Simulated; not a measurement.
LaOF

**The experiment.** The Crystallography Open Database holds a cell as deposited of trigonal LaOF (space group R-3m), temperature not stated (2015, doi:10.1039/c5dt04028k): a, c = 4.053, 20.220 Å, 15.98 Å³/atom.

The computed numbers are results of r²SCAN, scalar-relativistic (no spin polarisation) in a plane-wave PAW code at 500 eV, 8×8×8 k-mesh, Gaussian smearing of 0.05 eV; PAW files: the program's generated set soft_2.

```cif
data_structure
_symmetry_space_group_name_H-M 'R-3m:H'
_symmetry_Int_Tables_number 166
_cell_length_a 4.0486
_cell_length_b 4.0486
_cell_length_c 20.2219
_cell_angle_alpha 90.000
_cell_angle_beta 90.000
_cell_angle_gamma 120.000
_cell_volume 287.05
loop_
_atom_site_label
_atom_site_type_symbol
_atom_site_symmetry_multiplicity
_atom_site_Wyckoff_symbol
_atom_site_fract_x
_atom_site_fract_y
_atom_site_fract_z
_atom_site_occupancy
La1 La 6 c 0.33333 0.66667 0.90852 1
O1 O 6 c 0.33333 0.66667 0.78947 1
F1 F 6 c 0.66667 0.33333 0.70397 1
```

The chain of runs began from a cell as deposited in COD, expanded in volume.

The cell above was scaled in volume, and shape and atoms were relaxed at each volume within its symmetry. Energies are counted from the cell above.

The cell is relaxed to zero pressure at this level.

```json
{"V (Å³/atom)": "15.309", "ΔE (meV/atom)": "10.30", "P from the stress (GPa)": "5.38"}
{"V (Å³/atom)": "15.628", "ΔE (meV/atom)": "2.47", "P from the stress (GPa)": "2.53"}
{"V (Å³/atom)": "15.947", "ΔE (meV/atom)": "0.00", "P from the stress (GPa)": "0.01"}
{"V (Å³/atom)": "16.266", "ΔE (meV/atom)": "2.26", "P from the stress (GPa)": "-2.23"}
{"V (Å³/atom)": "16.585", "ΔE (meV/atom)": "8.70", "P from the stress (GPa)": "-4.19"}
{"V (Å³/atom)": "17.064", "ΔE (meV/atom)": "24.96", "P from the stress (GPa)": "-6.59"}
```

**Question.** Do the energies and the pressures agree? Compare −ΔE/ΔV between neighbouring points (1 meV/Å³ = 0.1602 GPa) with the mean of their pressures.

**Answer.** 
```csv
interval (Å³/atom),−ΔE/ΔV (GPa),mean P (GPa)
15.31 to 15.63,3.9,4.0
15.63 to 15.95,1.2,1.3
15.95 to 16.27,-1.1,-1.1
16.27 to 16.59,-3.2,-3.2
16.59 to 17.06,-5.4,-5.4
```
They differ by 0.06 GPa at most.

**Question.** What do the two routes give for V0, B0 and B0′?

**Answer.** A third-order Birch–Murnaghan fit of the energies: V0 = 15.95 Å³/atom, B0 = 119 GPa, B0′ = 5.6. A polynomial of P in ln V, with B = −dP/d ln V at P = 0: V0 = 15.95 Å³/atom, B0 = 119 GPa, B0′ = 5.2.

B0·V0 = 118.5 GPa × 15.95 Å³ = 11.80 eV/atom sets the scale: near the minimum ΔE ≈ ½ B0 V0 x², with x = V/V0 − 1, and a pressure of 1.2 GPa squeezes the volume by about 1 %. At the ends of the curve: x = −4.0 % predicts 9.4 meV/atom and the run gives 10.3; x = +7.0 % predicts 28.9 meV/atom and the run gives 25.0. The curve is steeper than the parabola on the compressed side and flatter on the expanded side: the bulk modulus rises with pressure.

**Comparison.** The computed cell (4.049, 20.222 Å, 15.95 Å³/atom) differs from the database's by −0.2 % in volume, about −0.1 % in length. Agreement this close is partly luck: the calculation is for a static lattice, the crystal has zero-point motion and thermal expansion, roughly 0.7 to 1.6 % in volume at 300 K (room temperature assumed) by Grüneisen's rule, γ·3k_BT/(B0·V0) with γ of 1 to 2.5.

No spin–orbit coupling, a notable omission for heavy elements.

Wall time of the runs with 6 atoms in the input, where recorded: r2SCAN single point, 79 s; r2SCAN fixed-volume relaxation (5 runs), 93 s to 2 min each. They ran on 4 threads of AMD EPYC 7571. Launch command: `dft run input.yaml --threads 4 --pin off --max-ram 8192MiB --backend cpu --events-out ev --progress --plain --runs-dir out`. The times give a sense of scale, and aren't a controlled comparison. The hosts were shared, so the times are rough. The program was a development build.
